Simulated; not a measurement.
**Zn: the effect of target pressure**

Crystal: Zn.

```
CELL_PARAMETERS angstrom
2.67000 0.00000 0.00000
-1.33500 2.31229 0.00000
0.00000 0.00000 4.96600
ATOMIC_POSITIONS crystal
Zn 0.66667 0.33333 0.75000
Zn 0.33333 0.66667 0.25000
```

Alike in all runs:

| Property | Result |
| --- | --- |
| Program | unnamed code |
| Task | relaxation of cell and atoms |
| Functional | PBEsol |
| Potentials or basis | all-electron LAPW, scalar-relativistic |
| Basis error allowed | 0.001 eV/atom |
| k mesh | 11 × 11 × 6 |
| Occupations | fermi-dirac, width 0.05 eV |
| Spin | no spin polarisation |

Each run relaxes the cell or the atoms first.

```csv
target pressure,relaxed volume (Å³/atom)
0 GPa,?
5 GPa,13.31
10 GPa,12.80
20 GPa,12.03
30 GPa,11.46
```

Question: What does the run with target pressure 0 GPa give?

Answer: Relaxed volume 14.03 Å³/atom.

Worked out: In Murnaghan's law V^(-B') rises as a straight line in P. The other rows fit best with B' = 4.5, V0 = 13.96 Å³/atom and B0 = 95 GPa, which gives 13.96 Å³/atom at 0 GPa, against the run's 14.03.

Caveats: the volume moved by over 15 % (some runs).

Time and hardware: 5 timed runs behind this (PBEsol cell relaxation; inputs of 2 atoms) took 79 s to 1.7 min of wall time each (median 97 s), on one thread of AMD EPYC (Zen 3). The hosts were shared, and the program was a development build.
